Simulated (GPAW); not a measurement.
# Sr3SnO (Pm-3m) in GPAW: single point with PBE

Aim: the single point of Sr3SnO with PBE.

All numbers are computed with GPAW 26.7.0; they aren't measurements. Logs are shortened: lines on timing, memory, paths and dates and some standing lists are left out, and cuts for length are marked. The log counts tension as positive stress, the text compression.

## 1. The structure

It takes space group Pm-3m (No. 221, cubic). Conventional cell: a = 5.120 Å, b = 5.120 Å, c = 5.120 Å, α = 90.00°, β = 90.00°, γ = 90.00°. Sn (site symmetry m-3m) has 12 Sr at 3.62 Å as nearest neighbours. Around Sr (site symmetry 4/mmm) lie 2 O at 2.56 Å. O (site symmetry m-3m) has 6 Sr at 2.56 Å as nearest neighbours.

## 2. Single point, PBE

run.py reads:

```python
from ase.dft.bandgap import bandgap
from ase.io import read, write
from ase.units import GPa
from gpaw import GPAW, PW

atoms = read('Sr3SnO.cif')

calc = GPAW(mode=PW(800),
            xc='PBE',
            kpts={'size': (8, 8, 8), 'gamma': True},
            occupations={'name': 'fermi-dirac', 'width': 0.05},
            nbands=41,
            convergence={'density': 1e-05, 'energy': 1e-05},
            maxiter=80,
            txt='gpaw.txt')
atoms.calc = calc
energy = atoms.get_potential_energy()
forces = atoms.get_forces()
stress = atoms.get_stress()
calc.write('gs.gpw')
write('result.traj', atoms)
print(f'Energy: {energy:.6f} eV')
print('Forces (eV/A):')
print(forces.round(4))
print('Stress (GPa):', (stress / GPa).round(3))
print('Fermi level:', round(calc.get_fermi_level(), 4), 'eV')
print(f'Gap: {bandgap(calc)[0]:.4f} eV, direct: {bandgap(calc, direct=True)[0]:.4f} eV')
```

Sr3SnO.cif reads:

```cif
data_Sr3SnO
_cell_length_a 5.12000000
_cell_length_b 5.12000000
_cell_length_c 5.12000000
_cell_angle_alpha 90.00000000
_cell_angle_beta 90.00000000
_cell_angle_gamma 90.00000000
_space_group_name_H-M_alt 'Pm-3m'
_space_group_name_Hall '-P 4 2 3'
_space_group_IT_number 221
loop_
_space_group_symop_operation_xyz
'x,y,z'
'-x,-y,-z'
'-y,x,z'
'y,-x,-z'
'-x,-y,z'
'x,y,-z'
'y,-x,z'
'-y,x,-z'
'x,-y,-z'
'-x,y,z'
'-y,-x,-z'
'y,x,z'
'-x,y,-z'
'x,-y,z'
'y,x,-z'
'-y,-x,z'
'z,x,y'
'-z,-x,-y'
'z,-y,x'
'-z,y,-x'
'z,-x,-y'
'-z,x,y'
'z,y,-x'
'-z,-y,x'
'-z,x,-y'
'z,-x,y'
'-z,-y,-x'
'z,y,x'
'-z,-x,y'
'z,x,-y'
'-z,y,x'
'z,-y,-x'
'y,z,x'
'-y,-z,-x'
'x,z,-y'
'-x,-z,y'
'-y,z,-x'
'y,-z,x'
'-x,z,y'
'x,-z,-y'
'-y,-z,x'
'y,z,-x'
'-x,-z,-y'
'x,z,y'
'y,-z,-x'
'-y,z,x'
'x,-z,y'
'-x,z,-y'
loop_
_atom_site_label
_atom_site_type_symbol
_atom_site_symmetry_multiplicity
_atom_site_Wyckoff_symbol
_atom_site_fract_x
_atom_site_fract_y
_atom_site_fract_z
_atom_site_occupancy
Sn1 Sn 1 a 0.0000000000 0.0000000000 0.0000000000 1
Sr1 Sr 3 c 0.5000000000 0.5000000000 0.0000000000 1
O1 O 1 b 0.5000000000 0.5000000000 0.5000000000 1
```

Potentials or basis: GPAW PAW data sets (gpaw-data 1.2.1), pw.

The run is started by

```sh
OMP_NUM_THREADS=1 python run.py
```

gpaw.txt:

```text
__  _  _
 | _ |_)|_||  |
 |__||  | ||/\| - 26.7.0

Input parameters:
  mode=PW(ecut=800.0),
  convergence={'density': 1e-05, 'energy': 1e-05},
  kpts=MonkhorstPack(size=(8, 8, 8), gamma=True),
  maxiter=80,
  nbands=41,
  occupations=Occupations(name='fermi-dirac', width=0.05),
  xc=XC(name='PBE')

Diagonalizing LCAO Hamiltonian
Converting LCAO to pw mode
    .------------.
   /|            |
  / |            |
 *  |            |
 |  |            |
 | Sr    O       |
 |  .--Sr--------.
 | /     Sr     /
 |/            /
 Sn-----------*

Atoms  # Å, Bohr magnetons
|   | symbol |        x |        y |        z |    initial magnetic moments |
|---|--------|----------|----------|----------|-----------------------------|
| 0 |     Sn | 0.000000 | 0.000000 | 0.000000 | ( 0.0000,  0.0000,  0.0000) |
| 1 |     Sr | 2.560000 | 2.560000 | 0.000000 | ( 0.0000,  0.0000,  0.0000) |
| 2 |     Sr | 0.000000 | 2.560000 | 2.560000 | ( 0.0000,  0.0000,  0.0000) |
| 3 |     Sr | 2.560000 | 0.000000 | 2.560000 | ( 0.0000,  0.0000,  0.0000) |
| 4 |      O | 2.560000 | 2.560000 | 2.560000 | ( 0.0000,  0.0000,  0.0000) |

Unit cell  # Å
| periodic |        x |        y |        z |  lengths |    angles |
|----------|----------|----------|----------|----------|-----------|
|      yes | 5.120000 | 0.000000 | 0.000000 | 5.120000 | 90.000000 |
|      yes | 0.000000 | 5.120000 | 0.000000 | 5.120000 | 90.000000 |
|      yes | 0.000000 | 0.000000 | 5.120000 | 5.120000 | 90.000000 |

Number of symmetries: 48
Symmetry operations  # r_c * U_cc + t_c -> r_c
|    | kind |            matrix            |
|----|------|------------------------------|
|  0 |  E   |  1, 0, 0,  0, 1, 0,  0, 0, 1 |
|  1 |  σ   |  1, 0, 0,  0, 1, 0,  0, 0,-1 |
|  2 |  σ   |  1, 0, 0,  0, 0, 1,  0, 1, 0 |
|  3 |  C4  |  1, 0, 0,  0, 0, 1,  0,-1, 0 |
|  4 |  C4  |  1, 0, 0,  0, 0,-1,  0, 1, 0 |
|  5 |  σ   |  1, 0, 0,  0, 0,-1,  0,-1, 0 |
|  6 |  σ   |  1, 0, 0,  0,-1, 0,  0, 0, 1 |
|  7 |  C2  |  1, 0, 0,  0,-1, 0,  0, 0,-1 |
|  8 |  σ   |  0, 1, 0,  1, 0, 0,  0, 0, 1 |
|  9 |  C2  |  0, 1, 0,  1, 0, 0,  0, 0,-1 |
| 10 |  C3  |  0, 1, 0,  0, 0, 1,  1, 0, 0 |
| 11 |  S6  |  0, 1, 0,  0, 0, 1, -1, 0, 0 |
| 12 |  S6  |  0, 1, 0,  0, 0,-1,  1, 0, 0 |
| 13 |  C3  |  0, 1, 0,  0, 0,-1, -1, 0, 0 |
| 14 |  C4  |  0, 1, 0, -1, 0, 0,  0, 0, 1 |
| 15 |  S4  |  0, 1, 0, -1, 0, 0,  0, 0,-1 |
| 16 |  C3  |  0, 0, 1,  1, 0, 0,  0, 1, 0 |
| 17 |  S6  |  0, 0, 1,  1, 0, 0,  0,-1, 0 |
| 18 |  σ   |  0, 0, 1,  0, 1, 0,  1, 0, 0 |
| 19 |  C4  |  0, 0, 1,  0, 1, 0, -1, 0, 0 |
| 20 |  C2  |  0, 0, 1,  0,-1, 0,  1, 0, 0 |
| 21 |  S4  |  0, 0, 1,  0,-1, 0, -1, 0, 0 |
| 22 |  S6  |  0, 0, 1, -1, 0, 0,  0, 1, 0 |
| 23 |  C3  |  0, 0, 1, -1, 0, 0,  0,-1, 0 |
| 24 |  S6  |  0, 0,-1,  1, 0, 0,  0, 1, 0 |
| 25 |  C3  |  0, 0,-1,  1, 0, 0,  0,-1, 0 |
| 26 |  C4  |  0, 0,-1,  0, 1, 0,  1, 0, 0 |
| 27 |  σ   |  0, 0,-1,  0, 1, 0, -1, 0, 0 |
| 28 |  S4  |  0, 0,-1,  0,-1, 0,  1, 0, 0 |
| 29 |  C2  |  0, 0,-1,  0,-1, 0, -1, 0, 0 |
| 30 |  C3  |  0, 0,-1, -1, 0, 0,  0, 1, 0 |
| 31 |  S6  |  0, 0,-1, -1, 0, 0,  0,-1, 0 |
| 32 |  C4  |  0,-1, 0,  1, 0, 0,  0, 0, 1 |
| 33 |  S4  |  0,-1, 0,  1, 0, 0,  0, 0,-1 |
| 34 |  S6  |  0,-1, 0,  0, 0, 1,  1, 0, 0 |
| 35 |  C3  |  0,-1, 0,  0, 0, 1, -1, 0, 0 |
| 36 |  C3  |  0,-1, 0,  0, 0,-1,  1, 0, 0 |
| 37 |  S6  |  0,-1, 0,  0, 0,-1, -1, 0, 0 |
| 38 |  σ   |  0,-1, 0, -1, 0, 0,  0, 0, 1 |
| 39 |  C2  |  0,-1, 0, -1, 0, 0,  0, 0,-1 |
| 40 |  σ   | -1, 0, 0,  0, 1, 0,  0, 0, 1 |
| 41 |  C2  | -1, 0, 0,  0, 1, 0,  0, 0,-1 |
| 42 |  C2  | -1, 0, 0,  0, 0, 1,  0, 1, 0 |
| 43 |  S4  | -1, 0, 0,  0, 0, 1,  0,-1, 0 |
| 44 |  S4  | -1, 0, 0,  0, 0,-1,  0, 1, 0 |
| 45 |  C2  | -1, 0, 0,  0, 0,-1,  0,-1, 0 |
| 46 |  C2  | -1, 0, 0,  0,-1, 0,  0, 0, 1 |
| 47 |  i   | -1, 0, 0,  0,-1, 0,  0, 0,-1 |

BZ-sampling:
  Number of BZ points: 512
  Number of IBZ points: 35

  Monkhorst-Pack size: [8, 8, 8]
  Monkhorst-Pack shift: [0.0625, 0.0625, 0.0625]

K-points  # in reciprocal-cell coordinates
|     |                                coordinates |     weight |
|-----|--------------------------------------------|------------|
|   0 | (  0.00000000,   0.00000000,   0.00000000) | 0.00195312 |
|   1 | (  0.12500000,   0.00000000,   0.00000000) | 0.01171875 |
|   2 | (  0.12500000,   0.12500000,   0.00000000) | 0.02343750 |
|   3 | (  0.12500000,   0.12500000,   0.12500000) | 0.01562500 |
|   4 | (  0.25000000,   0.00000000,   0.00000000) | 0.01171875 |
|   5 | (  0.25000000,   0.12500000,   0.00000000) | 0.04687500 |
|   6 | (  0.25000000,   0.12500000,   0.12500000) | 0.04687500 |
|   7 | (  0.25000000,   0.25000000,   0.00000000) | 0.02343750 |
|   8 | (  0.25000000,   0.25000000,   0.12500000) | 0.04687500 |
|   9 | (  0.25000000,   0.25000000,   0.25000000) | 0.01562500 |
| ... |                                            |            |
|  34 | (  0.50000000,   0.50000000,   0.50000000) | 0.00195312 |

Plane wave coefficients: 6931
Cutoff: 800.0 eV

Spin-components: 1 (collinear spins)
Bands:           41
Projectors:      26
Spin-degeneracy: 2
Datatype:        complex128

Parallelization:
  kpt:    1
  domain: 1
  band:   1

Density:
  Valence electrons: 50.0
  Components: 1
  Grid points: [35 35 35]
  Charge: 0.0  # |e|

Potential:
  Grid points: [35 35 35]

species:
  Sn:
    name:    Tin
    Z:       50.0
    valence: 14
    core:    36
    charge:  0.0  # [|e|]
    compensation charges:
      type: gauss
      rc: 0.38  # [Å]
      lmax: 2
    cutoffs:
      filter: 2.23  # [Å]
      core: 2.35  # [Å]
    projectors
    | kind |    occ | energy [eV] | rcut [Å] |
    |------|--------|-------------|----------|
    |   5s |  2.000 |     -10.538 |    1.201 |
    |   5p |  2.000 |      -3.696 |    1.270 |
    |   4d | 10.000 |     -25.845 |    1.185 |
    |    s |        |      16.674 |    1.201 |
    |    p |        |      23.515 |    1.270 |
    |    d |        |       1.367 |    1.185 |

    Using partial waves for Sn as LCAO basis

  Sr:
    name:    Strontium
    Z:       38.0
    valence: 10
    core:    28
    charge:  0.0  # [|e|]
    compensation charges:
      type: gauss
      rc: 0.40  # [Å]
      lmax: 2
    cutoffs:
      filter: 2.39  # [Å]
      core: 1.85  # [Å]
    projectors
    | kind |    occ | energy [eV] | rcut [Å] |
    |------|--------|-------------|----------|
    |   4s |  2.000 |     -40.883 |    1.291 |
    |   5s |  2.000 |      -3.525 |    1.291 |
    |   4p |  6.000 |     -22.826 |    1.291 |
    |    p |        |       4.386 |    1.291 |
    |    d |        |       0.000 |    1.254 |

    Using partial waves for Sr as LCAO basis

  O:
    name:    Oxygen
    Z:       8.0
    valence: 6
    core:    2
    charge:  0.0  # [|e|]
    compensation charges:
      type: gauss
      rc: 0.21  # [Å]
      lmax: 2
    cutoffs:
      filter: 1.17  # [Å]
      core: 0.83  # [Å]
    projectors
    | kind |    occ | energy [eV] | rcut [Å] |
    |------|--------|-------------|----------|
    |   2s |  2.000 |     -23.961 |    0.688 |
    |   2p |  4.000 |      -9.029 |    0.598 |
    |    s |        |       3.251 |    0.688 |
    |    p |        |      18.182 |    0.598 |
    |    d |        |       0.000 |    0.619 |

    Using partial waves for O as LCAO basis

Reference energy: -429541.855632  # eV

eigensolver:
  PPCG
  Converge bands: occupied
  niter=2

density mixing:
  MSR1-Mixer
  Pratt-step length: 0.05
  Maximum mixing coefficient: 0.75
  Old densities: 10
  SVD Regularization: 0.005
  Good broyden scale: 1.0
  Trust region scale: 1.0
  Backstep threshold: 4.0
  History deletion threshold: 6.0
  Fourier metric: weight=20.0, sigma=0.015

occupation numbers:
  Fermi-Dirac:
    width: 0.0500  # eV

poisson solver:
  ecut: 6400.0  # eV

xc functional:
  name: PBE with 2 nearest neighbor stencil

convergence criteria:
- Maximum integral of absolute [dens]ity change: 1e-05 electrons / valence electron
- Maximum [total energy] change in last 3 cyles: 1e-05 eV / valence electron
- Maximum integral of absolute [eigenst]ate change: 4e-08 eV^2 / valence electron
maximum number of iterations: 80

SCF iterations
|iter     | |      energy | eigst |  dens |
|---------|-|-------------|-------|-------|
|iter:   1| |  -22.917232 | +0.67 |       |
|iter:   2| |  -22.937144 | -0.93 | -1.11 |
|iter:   3| |  -21.810591 | -1.26 | -1.19 |
|iter:   4| |  -21.767756 | -2.76 | -1.51 |
|iter:   5| |  -21.779085 | -3.19 | -1.76 |
|iter:   6| |  -21.783911 | -3.98 | -2.20 |
|iter:   7| |  -21.783908 | -5.12 | -2.94 |
|iter:   8| |  -21.783921c| -6.16 | -3.53 |
|iter:   9| |  -21.783921c| -7.29 | -4.13 |
|iter:  10| |  -21.783921c| -7.88c| -4.89 |
|iter:  11| |  -21.783921c| -8.17c| -5.34c|

Converged in 11 steps
Energy contributions relative to reference atoms: (reference = -429541.855632)

Energy contributions:
  Kinetic:          21.837792
  Coulomb:         -13.244352
  Zero:             -0.484300
  External:          0.000000
  Xc:              -29.892271
  Entropy:          -0.001578
  Spinorbit:         0.000000
  ----------------------------
  Free energy:     -21.784710
  Extrapolated:    -21.783921

dipole moment: (-37.394733, -37.394733, -37.394733)  # |e|*Ang

Fermi level: 6.700
Eigenvalues  # (at kpt = [0.000, 0.000, 0.000])
| band index |      eig [eV] | occ [0-2] |
|------------|---------------|-----------|
|          0 |       -29.120 |     2.000 |
|        ... |               |           |
|         16 |       -10.866 |     2.000 |
|         17 |       -10.866 |     2.000 |
|         18 |        -0.454 |     2.000 |
|         19 |         3.234 |     2.000 |
|         20 |         3.234 |     2.000 |
|         21 |         3.234 |     2.000 |
[... 8 lines left out ...]
|         30 |         8.191 |     0.000 |
|         31 |        10.811 |     0.000 |
|        ... |               |           |
|         40 |        14.533 |     0.000 |

No gap
No difference between direct/indirect transitions

Forces  # eV/Ang
|        x |        y |        z |
|----------|----------|----------|
|  0.00000 |  0.00000 |  0.00000 |  # Sn   0
|  0.00000 | -0.00000 |  0.00000 |  # Sr   1
|  0.00000 | -0.00000 | -0.00000 |  # Sr   2
| -0.00000 |  0.00000 |  0.00000 |  # Sr   3
| -0.00000 | -0.00000 | -0.00000 |  # O    4

Stress tensor  # eV/Ang^3
|         x |         y |         z |
|-----------|-----------|-----------|
| -0.010686 |  0.000000 |  0.000000 |
|  0.000000 | -0.010686 |  0.000000 |
|  0.000000 |  0.000000 | -0.010686 |

# Writing to gs.gpw (mode='')
```

Run time: 3.3 min. Hardware: 1 thread of Arm Neoverse V1, shared host; peak memory 0.44 GiB.

What came out:

```
Free energy            : -21.7847 eV
Pressure               : 1.7 GPa
Band gap on the k mesh : none (metal or under the smearing width)
```

Levels at points of the mesh, in eV from the Fermi level:
```csv
k point,band 21,band 22,band 23,band 24,band 25,band 26,band 27,band 28,band 29,band 30
"(0.00, 0.00, 0.00)",-3.47,-3.47,-0.08,-0.08,0.13,0.13,0.13,0.69,0.69,0.69
"(0.50, 0.00, 0.00)",-3.59,-3.59,-2.85,-0.78,-0.78,1.19,1.21,2.33,2.50,2.82
"(0.50, 0.50, 0.00)",-4.72,-3.72,-1.93,-1.93,-1.07,1.68,2.33,2.33,2.34,2.34
"(0.50, 0.50, 0.50)",-4.85,-4.85,-1.02,-1.02,-1.02,0.95,0.95,0.95,2.93,2.93
```
